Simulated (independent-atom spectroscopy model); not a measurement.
**NaErO₂: electron backscattering and penetration**

Material: NaErO₂, density 6.727 g/cm³ (from a cell in the Crystallography Open Database). Monte Carlo simulation with 6000 electron tracks, free-atom Dirac elastic cross sections and the Joy-Luo stopping power; no straggling, secondaries or channelling.

Input settings:

```yaml
task: "sem"
elements: ["Na", "Er", "O"]
counts: [1, 1, 2]
density: 6.727   # g/cm^3
beam_energy: [3, 5, 30]   # keV
tilt: 70   # deg
```

Beam tilt 70° from the normal.

| beam (keV) | backscatter coefficient | mean exit energy / beam energy | depth holding 99 % of tracks (nm) | median deposition depth (nm) | radius holding 90 % of exits (nm) |
| --- | --- | --- | --- | --- | --- |
| 3 | 0.58 | 0.77 | 65 | 14 | 41 |
| 5 | 0.60 | 0.79 | 140 | 31 | 86 |
| 30 | 0.64 | 0.84 | 2400 | 590 | 1300 |

Run: 0.48 s of CPU time on 1 thread of Intel(R) Xeon(R) Processor @ 2.60GHz (shared host), peak memory 0.87 GiB.
